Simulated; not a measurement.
## MnGe: the effect of fixed moment

Crystal: MnGe.

```xyz
8
Lattice="4.7250 0.0000 0.0000 0.0000 4.7250 0.0000 0.0000 0.0000 4.7250" Properties=species:S:1:pos:R:3 pbc="T T T"
Ge    0.7448    0.7448    0.7448
Ge    3.1073    1.6177    3.9802
Ge    3.9802    3.1073    1.6177
Ge    1.6177    3.9802    3.1073
Mn    4.0771    4.0771    4.0771
Mn    1.7146    3.0104    0.6479
Mn    0.6479    1.7146    3.0104
Mn    3.0104    0.6479    1.7146
```

The cell is a database's computed one.

Alike in all runs:

- Program: an electronic-structure code
- Task: single point
- Functional: PBEsol
- Potentials or basis: built-in PAW
- Cutoff: 420 eV (not typed: the program's choice for these potentials)
- k mesh: 5 × 5 × 5
- Occupations: fermi-dirac, width 0.05 eV

One run gave: energy over the lowest run 6330.5 meV/atom; pressure 124.4 GPa; largest force 2.11 eV/Å. Which fixed moment did it use?
A. 32
B. 12
C. 24
D. 0
E. 4

A.

| fixed moment | spin | starting moments | energy over the lowest run (meV/atom) | pressure (GPa) | largest force (eV/Å) |
| --- | --- | --- | --- | --- | --- |
| 0 | collinear spin, program default start | - | 79.4 | -12.6 | 0.35 |
| 4 | collinear spin, ferromagnetic start | [0.0, 0.0, 0.0, 0.0, 1.0, 1.0, 1.0, 1.0] μB | 28.3 | -10.5 | 0.36 |
| 8 | collinear spin, ferromagnetic start | [0.0, 0.0, 0.0, 0.0, 2.0, 2.0, 2.0, 2.0] μB | 0.0 | -3.6 | 0.07 |
| 12 | collinear spin, ferromagnetic start | [0.0, 0.0, 0.0, 0.0, 3.0, 3.0, 3.0, 3.0] μB | 212.8 | 11.2 | 0.52 |
| 16 | collinear spin, ferromagnetic start | [0.0, 0.0, 0.0, 0.0, 4.0, 4.0, 4.0, 4.0] μB | 709.8 | 30.8 | 1.16 |
| 20 | collinear spin, ferromagnetic start | [0.0, 0.0, 0.0, 0.0, 5.0, 5.0, 5.0, 5.0] μB | 1533.9 | 52.0 | 1.63 |
| 24 | collinear spin, ferromagnetic start | [0.0, 0.0, 0.0, 0.0, 6.0, 6.0, 6.0, 6.0] μB | 2697.7 | 73.7 | 2.09 |
| 32 | collinear spin, ferromagnetic start | [0.0, 0.0, 0.0, 0.0, 8.0, 8.0, 8.0, 8.0] μB | 6330.5 | 124.4 | 2.11 |

Caveats: the total moment is fixed, so each spin has its own Fermi level; the PAW data sets come from PBE, with cores solved anew for the run's functional, which leaves a small shift of forces and pressure; the thresholds are loose for stress; the pressure on the cell as given is tens of GPa (some runs); forces of over 1 eV/Å show positions far from the minimum, so gaps and moduli don't describe the material at rest (some runs).

Time and hardware: 8 timed runs behind this (PBEsol single point; inputs of 8 atoms) took 1.4 to 4.2 s of wall time each (median 3.1 s), on 4 threads of Intel Xeon 6975P-C (Granite Rapids). Launch command: `dft run input.yaml --threads 4 --pin off --max-ram 11264MiB --backend cpu --events-out ev --progress --plain --runs-dir out`. The hosts were shared, and the program was a development build.
